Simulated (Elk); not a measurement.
Response of AgBr to small distortions

```
Ag Br
1.0
     3.60407    0.00000    0.00000
     0.00000    3.60407    0.00000
     0.00000    0.00000    3.60407
Ag Br
1 1
Direct
  0.00000 0.00000 0.00000
  0.50000 0.50000 0.50000
```

Atom numbers follow the list: Ag1, Br2.

The conventional cell has a = 3.604 Å, b = 3.604 Å, c = 3.604 Å, α = 90.00°, β = 90.00°, γ = 90.00°. Ag (atom 1) has 8 Br at 3.12 Å as nearest neighbours. Br (atom 2) is surrounded by 8 Ag at 3.12 Å.

The cell is the one relaxed in the Materials Project (mp-1060967), not relaxed further here; entries there can be hypothetical.

All numbers below come from DFT, PBE, all-electron APW+lo, Dirac cores, scalar-relativistic bands in Elk 11.2.3 with local patches.

Settings: a Γ-centred 8×8×8 k mesh, Fermi–Dirac smearing of 0.0544 eV, R·Kmax = 8 on the mean sphere radius, lmax = 10, no spin polarisation; no run of a second program bears this one out, and levels, gaps and moments can depend on Elk's basis and start.

Semilocal functionals give too small gaps.

x, y and z are the Cartesian axes of the cell as listed; fractional coordinates follow a strain, and an engineering shear is twice the off-diagonal strain component.

Vzz stands for the principal value of largest size of the field-gradient tensor, whatever its axis.

Spin–orbit coupling is left out, which moves gradients at and beside heavy atoms by some per cent and at worst by a factor of two.

Question: With this change (atom 2 (Br) moved by (0.0404, 0.0404, 0.0404) Å), what becomes of the field gradients?

Answer: Vzz in 10²¹ V/m²: Ag1 0 → -0.06 (η = 0.00), Br2 0 → 0.09 (η = 0.00).

Of two timed runs behind this (inputs of 2 atoms), the shorter needed 53 s of wall time and the longer 57 s, on one thread (processor not recorded).
